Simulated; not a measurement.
A plane-wave DFT run (scalar-relativistic PAW potentials unless the input names others): input and command.

```yaml
crystal:
  lattice:
    - [7.9538221115, 0.0, 0.0]
    - [0.0, 0.0, -7.9538221115]
    - [0.0, 7.9538221115, 0.0]
  atoms:
    - { symbol: Na, position: [0.4707165591, 0.4707165591, 0.0292834409] }
    - { symbol: Na, position: [0.4707165591, 1.0292834409, 0.0292834409] }
    - { symbol: Na, position: [0.4707165591, 0.4707165591, 0.4707165591] }
    - { symbol: Na, position: [0.4707165591, 1.0292834409, 0.4707165591] }
    - { symbol: Na, position: [0.0292834409, 0.4707165591, 0.0292834409] }
    - { symbol: Na, position: [0.0292834409, 1.0292834409, 0.0292834409] }
    - { symbol: Na, position: [0.0292834409, 0.4707165591, 0.4707165591] }
    - { symbol: Na, position: [0.0292834409, 1.0292834409, 0.4707165591] }
    - { symbol: Ta, position: [0.25, 0.75, 0.25] }
    - { symbol: Ta, position: [0.25, 0.25, 0.75] }
    - { symbol: Ta, position: [0.25, 0.75, 0.75] }
    - { symbol: Ta, position: [0.75, 0.25, 0.25] }
    - { symbol: Ta, position: [0.75, 0.75, 0.25] }
    - { symbol: Ta, position: [0.75, 0.25, 0.75] }
    - { symbol: Ta, position: [0.75, 0.75, 0.75] }
    - { symbol: O, position: [0.25, 0.25, -0.0079120307], spin: 0.167 }
    - { symbol: O, position: [0.25, 0.75, -0.0007165367] }
    - { symbol: O, position: [0.25, 0.25, 0.5079120307], spin: 0.167 }
    - { symbol: O, position: [0.25, 0.75, 0.5007165367] }
    - { symbol: O, position: [0.75, 0.25, -0.0007165367] }
    - { symbol: O, position: [0.75, 0.75, 0.0007671203] }
    - { symbol: O, position: [0.75, 0.25, 0.5007165367] }
    - { symbol: O, position: [0.75, 0.75, 0.4992328797] }
    - { symbol: O, position: [-0.0079120307, 0.25, 0.25], spin: 0.167 }
    - { symbol: O, position: [-0.0007165367, 0.75, 0.25] }
    - { symbol: O, position: [-0.0007165367, 0.25, 0.75] }
    - { symbol: O, position: [0.0007671203, 0.75, 0.75] }
    - { symbol: O, position: [0.5079120307, 0.25, 0.25], spin: 0.167 }
    - { symbol: O, position: [0.5007165367, 0.75, 0.25] }
    - { symbol: O, position: [0.5007165367, 0.25, 0.75] }
    - { symbol: O, position: [0.4992328797, 0.75, 0.75] }
    - { symbol: O, position: [0.25, 0.5079120307, 0.25], spin: 0.167 }
    - { symbol: O, position: [0.25, 0.9920879693, 0.25], spin: 0.167 }
    - { symbol: O, position: [0.25, 0.5007165367, 0.75] }
    - { symbol: O, position: [0.25, 0.9992834633, 0.75] }
    - { symbol: O, position: [0.75, 0.5007165367, 0.25] }
    - { symbol: O, position: [0.75, 0.9992834633, 0.25] }
    - { symbol: O, position: [0.75, 0.4992328797, 0.75] }
    - { symbol: O, position: [0.75, 1.0007671203, 0.75] }
  host:
    lattice:
      - [3.9769110557, 0.0, 0.0]
      - [0.0, 3.9769110557, 0.0]
      - [0.0, 0.0, 3.9769110557]
    atoms:
      - { symbol: Na, position: [0.0, 0.0, 0.0] }
      - { symbol: Ta, position: [0.5, 0.5, 0.5] }
      - { symbol: O, position: [0.5, 0.0, 0.5] }
      - { symbol: O, position: [0.0, 0.5, 0.5] }
      - { symbol: O, position: [0.5, 0.5, 0.0] }
basis:
  ecutwfc: 420
  xc_grid: 2
kpoints:
  mp_grid: { grid: [2, 2, 2], shift: [0.5, 0.5, 0.5] }
hamiltonian:
  xc: pbe
scf:
  occupations: { method: gaussian, width: 0.01 }
  max_iter: 60
output:
  forces: true
  eigenvalues: true
magnetization:
  spin_polarized: true
total_charge: 10
```

```bash
dft run input.yaml --threads 4 --pin off --max-ram 6144MiB --backend cpu --events-out ev --progress --plain --runs-dir out
```

Abridged log:
```
Pseudopotentials: kind: paw
Pseudopotential: Na, paw, valence charge 9, recommended cutoff 420 eV (normal)
Pseudopotential: Ta, paw, valence charge 13, recommended cutoff 420 eV (normal)
Pseudopotential: O, paw, valence charge 6, recommended cutoff 420 eV (normal)
Functional definition: PBE
Crystal: 39 atoms, lattice volume = 503.185 Å³
Basis set: ecut = 420 eV, 9795 PW (Γ), exchange–correlation on 108×108×108 points (8 copies of the dense FFT grid, shifted against one another)
Bands: 189, of which v1, the nominal top of the filled ones, is band 149 counted from 1 (148 counted from 0)
Symmetry: 48 space group operations
Space group: Pm-3m (ITA 221), of the structure as read, at distance tolerance 8.0e-5 Å
Magnetic group: BNS 221.92 (UNI 1594), of the structure as read, at distance tolerance 8.0e-5 Å
k-points: 1 of 8
Initial density: superposition of atomic densities (chi_scale 0.1, normalization cell, long waves kept (reshape's long-wave potential 0.07 eV rms))
Starting moments: Σ|m| = 1.002 μB on 6 of 39 sites
Initial wavefunctions: pseudopotential atomic-orbital guess
Functional: x = pbe(κ = 0.804, μ = 0.21951497), c = pbe(β = 0.06672455)
SCF iter   1: F=—  HF=-95150.564093 eV  |F-HF|=—  |Δ(HF+E_count)|=         —  Δρ=8.06e-2 (↑7.00e-2 ↓8.06e-2) dr2=8.03e1  dr2_m=7.13e0  M=8.992 μB ∫|m|=9.198 μB  β_m=0.30  ethr=3.10e-3  ⟨swp⟩=6.0  Hψ=1395  notcnv=0  defer=24
Mixer restart at iter 1: flushing history
spin=Collinear: Resta preconditioning applied to the charge; magnetization (m = ρ↑ − ρ↓) channel mixes plain (no charge-response kernel on spin).
SCF iter   2: F=—  HF=-95129.840450 eV  |F-HF|=—  |Δ(HF+E_count)|=    2.07e1  Δρ=4.50e-2 (↑4.50e-2 ↓4.37e-2) dr2=3.17e1  dr2_m=6.05e-1  M=3.175 μB ∫|m|=3.630 μB  β_m=0.38  ethr=3.10e-3  ⟨swp⟩=2.0  Hψ=734  notcnv=0  defer=66
SCF iter   3: F=—  HF=-95124.556468 eV  |F-HF|=—  |Δ(HF+E_count)|=    5.28e0  Δρ=4.12e-2 (↑4.12e-2 ↓3.57e-2) dr2=2.80e1  dr2_m=2.16e0  M=8.040 μB ∫|m|=8.263 μB  β_m=0.46  ethr=3.10e-3  ⟨swp⟩=2.0  Hψ=676  notcnv=0  defer=66
SCF iter   4: F=—  HF=-95120.814471 eV  |F-HF|=—  |Δ(HF+E_count)|=    3.74e0  Δρ=1.88e-2 (↑1.88e-2 ↓1.86e-2) dr2=7.76e0  dr2_m=2.72e-1  M=3.012 μB ∫|m|=3.701 μB  β_m=0.51  ethr=3.10e-3  ⟨swp⟩=2.5  Hψ=683  notcnv=0  defer=65
SCF iter   5: F=—  HF=-95119.979547 eV  |F-HF|=—  |Δ(HF+E_count)|=   8.35e-1  Δρ=1.09e-2 (↑1.09e-2 ↓9.65e-3) dr2=1.23e0  dr2_m=2.76e-1  M=3.000 μB ∫|m|=3.696 μB  β_m=0.56  ethr=2.61e-3  ⟨swp⟩=2.0  Hψ=520  notcnv=0  defer=65
SCF iter   6: F=—  HF=-95119.792416 eV  |F-HF|=—  |Δ(HF+E_count)|=   1.87e-1  Δρ=5.31e-3 (↑5.31e-3 ↓5.00e-3) dr2=1.80e-1  dr2_m=9.61e-2  M=3.000 μB ∫|m|=3.768 μB  β_m=0.76  ethr=4.13e-4  ⟨swp⟩=2.5  Hψ=453  notcnv=0  defer=63
SCF iter   7: F=—  HF=-95119.800995 eV  |F-HF|=—  |Δ(HF+E_count)|=   8.58e-3  Δρ=1.99e-3 (↑1.99e-3 ↓1.17e-3) dr2=5.05e-2  dr2_m=1.96e-3  M=3.000 μB ∫|m|=3.822 μB  β_m=0.72  ethr=6.07e-5  ⟨swp⟩=2.0  Hψ=618  notcnv=0  defer=66
   ...
Magnetization: 3.0000 μB (150.0000 up, 147.0000 down)
Absolute magnetization: 3.9333 μB (∫|ρ↑−ρ↓|, with the PAW one-centre terms)
Spin contamination: 0.1264 ħ² per cell (⟨S²⟩ above its minimum at these occupations)
Per-site moments (μB) at R_I (Å): [(-0.00078471, 1.03136286), (-0.00078471, 1.03136286), (-0.00078471, 1.03136286), (-0.00078471, 1.03136286), (-0.00078471, 1.03136286), (-0.00078471, 1.03136286), (-0.00078471, 1.03136286), (-0.00078471, 1.03136286), (0.00519243, 0.79427891), (0.00519243, 0.79427891), (0.00253820, 0.81772102), (0.00519243, 0.79427891), (0.00253820, 0.81772102), (0.00253820, 0.81772102), (-0.00022136, 0.82275478), (0.48891702, 0.79427891), (-0.02622282, 0.81788698), (0.48891702, 0.79427891), (-0.02622282, 0.81788698), (-0.02622282, 0.81788698), (0.00277958, 0.81772102), (-0.026 ...
Free energy (F): -95119.791982 eV
Harris-Foulkes:  -95119.791982 eV  (|F-HF|=1.92e-9)
Internal energy: -95119.791982 eV  (E = F + TS)
E sigma→0 (E₀):  -95119.791982 eV
Fermi energy:    4.940296 eV
--- Forces (eV/Å), atoms counted from 1 ---
  atom   1  Na     0.09244628    -0.09244628    -0.09244628
  atom   2  Na     0.09244628    -0.09244628     0.09244628
  atom   3  Na     0.09244628     0.09244628    -0.09244628
  atom   4  Na     0.09244628     0.09244628     0.09244628
  atom   5  Na    -0.09244628    -0.09244628    -0.09244628
  atom   6  Na    -0.09244628    -0.09244628     0.09244628
  atom   7  Na    -0.09244628     0.09244628    -0.09244628
  atom   8  Na    -0.09244628     0.09244628     0.09244628
  atom   9  Ta     0.00000000     0.00000000     0.00000000
  atom  10  Ta     0.00000000     0.00000000     0.00000000
  atom  11  Ta     0.00000000     0.00000000     0.00000000
  atom  12  Ta     0.00000000     0.00000000     0.00000000
  atom  13  Ta     0.00000000     0.00000000     0.00000000
  atom  14  Ta     0.00000000     0.00000000     0.00000000
  atom  15  Ta     0.00000000     0.00000000     0.00000000
  atom  16  O      0.00000000     0.53218597     0.00000000
  atom  17  O      0.00000000     0.02491783     0.00000000
  atom  18  O      0.00000000    -0.53218597     0.00000000
  atom  19  O      0.00000000    -0.02491783     0.00000000
  atom  20  O      0.00000000     0.02491783     0.00000000
  atom  21  O      0.00000000    -0.31400312     0.00000000
  atom  22  O      0.00000000    -0.02491783     0.00000000
  atom  23  O      0.00000000     0.31400312     0.00000000
  atom  24  O      0.53218597     0.00000000     0.00000000
  atom  25  O      0.02491783     0.00000000     0.00000000
  atom  26  O      0.02491783     0.00000000     0.00000000
  atom  27  O     -0.31400312     0.00000000     0.00000000
  atom  28  O     -0.53218597     0.00000000     0.00000000
  atom  29  O     -0.02491783     0.00000000     0.00000000
  atom  30  O     -0.02491783     0.00000000     0.00000000
  atom  31  O      0.31400312     0.00000000     0.00000000
  atom  32  O      0.00000000     0.00000000     0.53218597
  atom  33  O      0.00000000     0.00000000    -0.53218597
  atom  34  O      0.00000000     0.00000000     0.02491783
  atom  35  O      0.00000000     0.00000000    -0.02491783
  atom  36  O      0.00000000     0.00000000     0.02491783
  atom  37  O      0.00000000     0.00000000    -0.02491783
  atom  38  O      0.00000000     0.00000000    -0.31400312
  atom  39  O      0.00000000     0.00000000     0.31400312
```

**Question.** What is wrong with this input?

**Answer.** The fault is a charge that the system can't hold (total_charge: not typed → 10, the first being the value of the sound run). Setting it back cures it. The run converged all the same, with a total energy on another zero, largest force 0.532 eV/Å, gap on the mesh 0.18 eV, so convergence alone doesn't show that an input is right. A reference run on usual settings, whose relaxation ended at this geometry, converged, and the end of its own relaxation has largest force 0.005 eV/Å, gap on the mesh 0.04 eV.

The run took 6.6 s on 4 threads of Intel(R) Xeon(R) 6975P-C (Granite Rapids), on a shared host, peak memory 1.1 GiB.